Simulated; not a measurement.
**Debugging a calculation of Al2O3**

Someone meant to compute Al2O3 with PBE, plane waves and PAW and wrote this input.

```yaml
crystal:
  lattice:
    - [4.83555843, -2.75216853, 0.0]
    - [4.83555843, 2.75216853, 0.0]
    - [0.0, 0.0, 4.92453293]
  atoms:
    - { symbol: Al, position: [0.99232898, 0.67136322, 0.93177223] }
    - { symbol: Al, position: [0.32863678, 0.00767102, 0.93177223] }
    - { symbol: Al, position: [0.67136322, 0.99232898, 0.43177223] }
    - { symbol: Al, position: [0.00767102, 0.32863678, 0.43177223] }
    - { symbol: O, position: [0.78089821, 0.21910179, 0.4891512] }
    - { symbol: O, position: [0.89893713, 0.65883601, 0.58752217], spin: 2.0 }
    - { symbol: O, position: [0.34116399, 0.10106287, 0.58752217] }
    - { symbol: O, position: [0.65883601, 0.89893713, 0.08752217] }
    - { symbol: O, position: [0.10106287, 0.34116399, 0.08752217] }
    - { symbol: O, position: [0.21910179, 0.78089821, 0.9891512] }
basis:
  ecutwfc: 420
kpoints:
  mp_grid: { grid: [6, 6, 6] }
hamiltonian:
  xc: pbe
scf:
  occupations: { method: gaussian, width: 0.02 }
output:
  forces: true
  stress: true
  eigenvalues: true
  populations: true
magnetization:
  spin_polarized: false
```

Command:

```bash
dft run input.yaml --threads 2 --pin off --max-ram 5120MiB --backend cpu --events-out ev --progress --plain --runs-dir out
```

The program printed:

```text
Error: inconsistent input (magnetization.spin_polarized): false but per-atom `spin:`, `per_species`, `initial_magnetization`, `magnetic_field`, or `spin_locking` is set
```

Task: Why did this happen?

Result: The fault is starting moments without spin polarisation. Moments need two spin channels. The cure is the moments removed, as this run is meant to be without spin (a magnetic crystal would need spin polarisation switched on instead).

The change to the input:

```diff
 crystal:
   atoms:
-    - { symbol: O, position: [0.89893713, 0.65883601, 0.58752217], spin: 2.0 }
+    - { symbol: O, position: [0.89893713, 0.65883601, 0.58752217] }
-magnetization:
-  spin_polarized: false
```

With the mended input the run converges and gives a gap on the mesh of 4.35 eV, a largest force of 0.172 eV/Å.

The mended run took 26 s on 2 threads of Intel(R) Xeon(R) Processor @ 2.50GHz (Skylake/Cascade Lake) (shared host), peak memory 0.49 GiB.

This form isn't the usual stable structure of the compound.